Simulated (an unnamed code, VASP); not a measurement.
**CdO (Monteponite) in VASP and in the unnamed code**

The input POSCAR:

```
CdO
1.0
    0.0000000000      2.3495000000      2.3495000000
    2.3495000000      0.0000000000      2.3495000000
    2.3495000000      2.3495000000      0.0000000000
Cd O
1 1
Direct
    0.0000000000      0.0000000000      0.0000000000
    0.5000000000      0.5000000000      0.5000000000
```

The input INCAR.step1:

```
SYSTEM = CdO
  PREC = Accurate
  ENCUT = 600
  EDIFF = 1E-5
  ISMEAR = -1
  SIGMA = 0.05
  LREAL = .False.
  LASPH = .True.
  NELM = 100
  ALGO = Normal
  LWAVE = .True.
  LCHARG = .False.
  GGA = PE
```

Contents of INCAR.step2:

```
SYSTEM = CdO
  PREC = Accurate
  ENCUT = 600
  EDIFF = 1E-7
  ISMEAR = -1
  SIGMA = 0.05
  LREAL = .False.
  LASPH = .True.
  NELM = 100
  ALGO = Normal
  ISIF = 3
  LWAVE = .False.
  LCHARG = .False.
  GGA = PE
  LHFCALC = .True.
  AEXX = 1.0
  ALDAC = 0.0
  AGGAC = 0.0
  PRECFOCK = Fast
  IBRION = 2
  NSW = 60
  EDIFFG = -0.01
  ISTART = 1
```

The input KPOINTS:

```
regular mesh
0
Gamma
  5 5 5
  0 0 0
```

File input.yaml:

```yaml
crystal:
  lattice:
    - [0.0, 2.3495, 2.3495]
    - [2.3495, 0.0, 2.3495]
    - [2.3495, 2.3495, 0.0]
  atoms:
    - { symbol: Cd, position: [0.0, 0.0, 0.0] }
    - { symbol: O, position: [0.5, 0.5, 0.5] }
hamiltonian:
  xc: hf
  pseudopotentials: { kind: paw }
kpoints:
  mp_grid: { grid: [5, 5, 5] }
scf:
  occupations: { method: fermi_dirac, width: 0.05 }
output:
  forces: true
  stress: true
relax:
  f_tol: 0.01
  max_steps: 40
  cell: { stress_tol: 0.05 }
```

Alike in both runs: task relaxation of cell and atoms; functional HF; k mesh 5 × 5 × 5; occupations fermi-dirac, width 0.05 eV; no spin polarisation.

|  | VASP | unnamed code |
| --- | --- | --- |
| version | VASP 6.6.1 | unnamed code |
| potentials or method | VASP PAW PBE potentials, release 64 (Cd, O) | unnamed-code PAW |
| plane-wave cutoff (eV) | 600 | 420 |
| valence electrons in the cell | 18 | 26 |

VASP gave:

| Quantity | Value |
| --- | --- |
| gap on the k mesh at the Fermi level, each at its own relaxed structure (eV) | 9.15 |
| relaxed volume (Å³/atom) | 13.37 |
| relaxed cell length with the largest relative difference (Å) | 3.357 |
| energy change over the relaxation (meV/atom) | -6 |

Which values does the unnamed code return?

gap on the k mesh at the Fermi level, each at its own relaxed structure (eV): 9.22; relaxed volume (Å³/atom): 13.30; relaxed cell length with the largest relative difference (Å): 3.351; energy change over the relaxation (meV/atom): -4.

The two sets of potentials don't hold the same shells in valence.

Caveats: the k mesh is coarse (spacing up to 0.46 Å⁻¹), so the values aren't converged, least of all with exact exchange; the PAW data sets were made with another functional, which shifts forces and pressure a little (VASP); an odd mesh through Γ misses points on the zone boundary, where band edges often lie (VASP); odd divisions of the mesh miss points on the zone boundary, where band edges often lie, so the gap on the mesh can be too wide (unnamed code); the plane-wave basis is chosen anew once the cell has moved, so the energies of steps on either side of that aren't comparable (unnamed code); the pressure holds a Pulay correction of +1.4 GPa for the finite cutoff (unnamed code); the PAW data sets come from PBE, with cores solved anew for the run's functional, which leaves a small shift of forces and pressure (unnamed code). Zero-point motion and thermal expansion aren't in these numbers.

Cost of the runs:

|  | VASP | unnamed code |
| --- | --- | --- |
| wall time | not given | 23 s |
| run on | 1 core | 2 threads |
| processor | Intel Xeon Platinum 8488C (Sapphire Rapids) | Arm Neoverse V2 |
| launch command | `mpirun -np 1 vasp_std > vasp.out` | `dft run input.yaml --threads 2 --pin off --max-ram 5632MiB --backend cpu --events-out ev --progress --plain --runs-dir out` |

Each time is that of a single run on a shared host, so it is rough. The unnamed code's time covers its whole relaxation, of 4 steps. The unnamed code was a development build.
